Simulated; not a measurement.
Convergence of LiPb

```
Li Pb
1.0
     2.49350    1.43962    2.06267
    -2.49350    1.43962    2.06267
     0.00000   -2.87925    2.06267
Li Pb
1 1
Direct
  0.50000 0.50000 0.50000
  0.00000 0.00000 0.00000
```

Atom numbers follow the list: Li1, Pb2.

The cell is COD entry 1523130, as deposited and not checked against the literature; nothing was relaxed.

No spin–orbit coupling, which matters for the heavy atoms here.

Level of theory: DFT, PBE, PAW with the program's default frozen-core files, scalar-relativistic.

Numerical set-up: a Γ-centred 10×10×10 k mesh, Fermi–Dirac smearing of 0.03 eV, cutoff 420 eV, no spin polarisation. One setting is then changed at a time.

P includes the program's estimate of the Pulay (finite-basis) term, listed apart; without it the pressure would be far more sensitive to the cutoff.

```csv
PAW cutoff (eV),free energy less the base's (meV/atom),P (GPa),Pulay term in P (GPa),Vzz Pb2 (10²¹ V/m²)
420 (base),0.0,0.74,0.02,3.18
150,18115,6.62,450.76,?
200,?,2.11,108.49,2.78
500,-0.3,0.74,0.00,3.18
600,-0.4,0.74,0.00,3.18
800,-0.5,0.74,0.00,3.18
```

Problem. What belongs in the row "200", column "free energy less the base's (meV/atom)"?

Solution. 2840.

Problem. Fill in "Vzz Pb2 (10²¹ V/m²)" for the row "150".

Solution. 2.08.

Cost: 6 timed runs behind this (inputs of 2 atoms) needed 3.9 to 19 s of wall time each (median 9.2 s), on one thread of Intel Xeon Platinum 8259CL (Skylake/Cascade Lake), where recorded. Launch command: `dft run input.yaml --threads 1 --pin off --max-ram 2048MiB --backend cpu --events-out ev --progress --plain --runs-dir out`. Some hosts were shared, and the program was a development build.
